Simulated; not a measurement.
LuSi2Rh2:

```
Lu Rh Si
1.0
    -2.00250    2.00250    4.91500
     2.00250   -2.00250    4.91500
     2.00250    2.00250   -4.91500
Lu Rh Si
1 2 2
Cartesian
  0.0000 0.0000 0.0000
  2.0025 0.0000 2.4575
  0.0000 2.0025 2.4575
  0.0000 0.0000 6.2715
  0.0000 0.0000 3.5585
```

Base run:

- Program: an electronic-structure code
- Functional: RPBE
- Potentials or basis: built-in PAW
- Cutoff: 420 eV (not typed: the program's choice for these potentials)
- k mesh: 9 × 9 × 9
- Occupations: fermi-dirac, width 0.05 eV
- Spin: no spin polarisation

Its results: band gap on the k mesh none (metal or under the smearing width); pressure 15.2 GPa; largest force 3.559 eV/Å.

Q: The run is repeated on the same cell with these changes: functional from RPBE to LDA. What comes out?

A: Band gap on the k mesh none (metal or under the smearing width); pressure 2.1 GPa; largest force 2.948 eV/Å.

LDA binds more tightly than RPBE, so the same cell stands under less pressure.

Caveats: spin-orbit coupling is left out, which moves the levels of the heavy elements; the PAW data sets come from PBE, with cores solved anew for the run's functional, which leaves a small shift of forces and pressure; forces of over 1 eV/Å show positions far from the minimum, so gaps and moduli don't describe the material at rest; so large a pressure means that the cell lies far from this level's equilibrium, or that cutoff or potentials fall short (some runs).

Wall-clock times with 5 atoms in the input: RPBE band structure, 5 s; LDA band structure, 6.3 s. They ran on 2 threads of AMD EPYC 9R45 (Zen 5). Launch command: `dft run input.yaml --threads 2 --pin off --max-ram 5632MiB --backend cpu --events-out ev --progress --plain --runs-dir out`. This isn't a like-for-like benchmark. The hosts were shared with other jobs. The program was a development build.
